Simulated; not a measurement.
## TiPt: pressure and energy less free atoms against volume per atom

Periodic Kohn-Sham DFT of a crystal at fixed atoms; pressure and stress are positive in compression; the energy is the free energy less that of spherical unpolarised free atoms; site moments are those in the method's own spheres, positive along +z. The results are calculated, by an electronic-structure code.

Cell of the first row (space group Pm-3m, No. 221):
```
CELL_PARAMETERS angstrom
3.13790 0.00000 0.00000
0.00000 3.13790 0.00000
0.00000 0.00000 3.13790
ATOMIC_POSITIONS crystal
Ti 0.50000 0.50000 0.50000
Pt 0.00000 0.00000 0.00000
```

Settings of every row: method all-electron LAPW; functional PBE; relativity scalar; k mesh 10x10x10; filling fermi-dirac; smearing width 0.05 eV; basis error target 0.5 meV/atom; nucleus gaussian.

Atom start moment: 0 on all atoms.

Limits: no spin-orbit coupling on heavy atoms.

| row | volume per atom (Å³) | pressure (GPa) | energy less free atoms (eV/atom) |
| --- | --- | --- | --- |
| 1 | 15.448 | 8.117 | -7.1822 |
| 2 | 15.855 | 2.73 | -7.1958 |
| 3 | 16.261 | ? | ? |
| 4 | 16.668 | -6.023 | -7.1864 |
| 5 | 17.074 | -9.554 | -7.1665 |

Question: what pressure and energy less free atoms should row 3 give?

Worked fit of pressure. Take u = (V_r/V)^(2/3) − 1 with V_r = 16.261 Å³ an atom, which is twice the finite (Eulerian) strain; such expansions in the strain, on which the Birch-Murnaghan equation of state is built, carry the rest volume and the bulk modulus. The shown rows have u = 0.03478, 0.017, -0.01635, -0.032. Least squares give pressure = −1.9474 + 262.362 × u + 774.04 × u² GPa; a straight line predicts inner rows, each left out in turn, worse (root mean square 0.5 against 0.017 GPa). The rows lie off it by 0.003, -0.006, 0.007, -0.004 (root mean square 0.0052 GPa). The pressure vanishes at u = 0.0073, or V = 16.09 Å³ an atom, and there the bulk modulus at fixed shape and fractions is B = −V dP/dV = (2/3)(1 + u) dP/du = 184 GPa. The withheld row has u = 0, so the fit gives −1.9474 + 262.362 × (0) + 774.04 × (0)² = -1.947 GPa.

The calculation gave -1.954 GPa. The fit lies 0.007 GPa (0.04 % of the column's range) above it; its largest miss of a shown row is 0.007 GPa.

Worked fit of energy less free atoms. Take u = (V_r/V)^(2/3) − 1 with V_r = 16.261 Å³ an atom, which is twice the finite (Eulerian) strain; such expansions in the strain, on which the Birch-Murnaghan equation of state is built, carry the rest volume and the bulk modulus. The shown rows have u = 0.03478, 0.017, -0.01635, -0.032. Least squares give energy less free atoms = −7.19667 − 0.2924 × u + 20.348 × u² eV/atom; a straight line predicts inner rows, each left out in turn, worse (root mean square 0.013 against 0.00011 eV/atom). All shown rows lie on it to the printed digit. Its lowest point lies at u = 0.0072, or V = 16.09 Å³ an atom, and the curvature there gives the bulk modulus at fixed shape and fractions, B = (4/9)(1 + u)² E″(u)/V = 183 GPa. The withheld row has u = 0, so the fit gives −7.19667 − 0.2924 × (0) + 20.348 × (0)² = -7.1967 eV/atom.

The calculation gave -7.1966 eV/atom. The fit lies 0.0001 eV/atom (0.33 % of the column's range) below it, one unit of the last digit.

Run times: 5 timed runs behind this (inputs of 2 atoms) took 13 to 18 s of wall time each (median 16 s), on one thread (processor not recorded). Launch command: `dft run input.yaml --threads 1 --pin off --max-ram 2048MiB --backend cpu --events-out ev --progress --plain --runs-dir out`. The program was a development build.
